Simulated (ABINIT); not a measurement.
## NbRu in ABINIT: convergence with pawecutdg

The system is NbRu.

```
CELL_PARAMETERS angstrom
3.18400 0.00000 0.00000
0.00000 3.18400 0.00000
0.00000 0.00000 3.18400
ATOMIC_POSITIONS crystal
Ru 0.50359 0.50824 0.50945
Nb 0.00849 0.99990 0.00095
```

The cell isn't the ideal one: atoms moved at random, drawn with an rms of 0.05 Å.

- Program: ABINIT 10.8.3 (patched build)
- Task: single point
- Functional: PBE
- Potentials or basis: JTH PAW PBE v2.0
- Cutoff: 435 eV
- k mesh: 8 × 8 × 8
- Occupations: cold (ABINIT), width 0.05 eV
- Spin: no spin polarisation

These are the settings of the first run; the series varies pawecutdg, with any setting tied to it.

Hardware: 1 thread of Arm Neoverse V2 (shared host).

| pawecutdg | energy less the tightest run (meV/atom) | largest force (eV/Å) | SCF cycles | CPU time (s) | peak memory (GiB) |
| --- | --- | --- | --- | --- | --- |
| 16 Ha | refused | - | - | - | - |
| 19.2 | 0.21 | 0.054 | 13 | 90 | 0.18 |
| 24 | 0.01 | 0.055 | 13 | 90 | 0.18 |
| 28.8 | 0.04 | 0.055 | 13 | 90 | 0.18 |
| 35.2 | -0.04 | 0.060 | 14 | 96 | 0.19 |
| 43.2 | -0.02 | 0.060 | 14 | 97 | 0.19 |
| 52.8 | 0.00 | 0.065 | 14 | 97 | 0.19 |

Against the tightest run, the energy stays within 1 meV/atom from 19.2 on. Not settled before the last step: the largest force (to 0.005 eV/Å). The tightest run that finished is the yardstick and may itself not be fully converged.
